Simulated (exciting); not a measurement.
## NbRu: equation of state with PBE

Crystal: NbRu.

```xyz
2
Lattice="3.1840 0.0000 0.0000 0.0000 3.1840 0.0000 0.0000 0.0000 3.1840" Properties=species:S:1:pos:R:3 pbc="T T T"
Ru    1.5920    1.5920    1.5920
Nb    0.0000    0.0000    0.0000
```

```
Program             : exciting sodium
Task                : equation of state
Functional          : PBE
Potentials or basis : all-electron LAPW+lo, shipped species files, valence relativity iora*
rgkmax              : 9
k mesh              : 8 × 8 × 8
Occupations         : fermi-dirac, width 0.05 eV
Spin                : no spin polarisation
```

| Item | Value |
| --- | --- |
| Equilibrium volume | 16.01 Å³/atom |
| Bulk modulus | 232 GPa |
| Pressure derivative of the bulk modulus | 4.5 |

Energy against volume, from the lowest point:
| volume (Å³/atom) | energy (meV/atom) |
| --- | --- |
| 15.171 | 33.21 |
| 15.494 | 10.93 |
| 15.817 | 0.00 |
| 16.462 | 7.13 |
| 16.785 | 23.44 |
| 17.108 | 46.84 |
